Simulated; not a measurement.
Crystal: BiBrO.

```
Bi Br O
1.0
     3.91600    0.00000    0.00000
     0.00000    3.91600    0.00000
     0.00000    0.00000    8.07700
Bi Br O
2 2 2
Direct
  0.50000 0.00000 0.84600
  0.00000 0.50000 0.15400
  0.50000 0.00000 0.34700
  0.00000 0.50000 0.65300
  0.50000 0.50000 0.00000
  0.00000 0.00000 0.00000
```

| Item | Value |
| --- | --- |
| Program | unnamed code |
| Task | relaxation of cell and atoms |
| Functional | revPBE |
| Dispersion | D3(BJ) |
| Potentials or basis | built-in PAW |
| Cutoff | 420 eV (not typed: the program's choice for these potentials) |
| k mesh | 7 × 7 × 4 |
| Occupations | fermi-dirac, width 0.05 eV |
| Spin | no spin polarisation |

At the start: volume 20.64 Å³/atom.

Task: How do energy, volume and symmetry change on relaxing?

Result: It ends after 7 steps and the volume is 20.58 Å³/atom (-0.3 %); space group P4/nmm (No. 129, to 0.05 Å).

The path:
```tsv
step	energy change (eV)	largest force (eV/Å)	volume (Å³)
1	0.0000	0.4882	123.86
2	-0.0018	0.4928	124.48
3	-0.0163	0.0123	124.36
4	-0.0172	0.0074	123.98
5	-0.0182	0.0089	123.49
6	-0.0182	0.0063	123.48
7	-0.0178	0.0062	123.48
```

Final structure:
```
CELL_PARAMETERS angstrom
3.93760 0.00000 0.00000
0.00000 3.93760 0.00000
0.00000 0.00000 7.96388
ATOMIC_POSITIONS crystal
Bi 0.50000 0.00000 0.84129
Bi 0.00000 0.50000 0.15871
Br 0.50000 0.00000 0.35049
Br 0.00000 0.50000 0.64951
O 0.50000 0.50000 0.00000
O 0.00000 0.00000 0.00000
```

Caveat: the plane-wave basis is chosen anew once the cell has moved, so the energies of steps on either side of that aren't comparable; the PAW data sets come from PBE, with cores solved anew for the run's functional, which leaves a small shift of forces and pressure.

Timing: the revPBE+D3(BJ) cell relaxation behind this (6 atoms in its input) took 20 s on 2 threads of Intel Xeon 6975P-C (Granite Rapids), with a peak memory of 0.51 GiB. Command: `dft run input.yaml --threads 2 --pin off --max-ram 5632MiB --backend cpu --events-out ev --progress --plain --runs-dir out`. The host was shared, so the time is rough. The program was a development build.
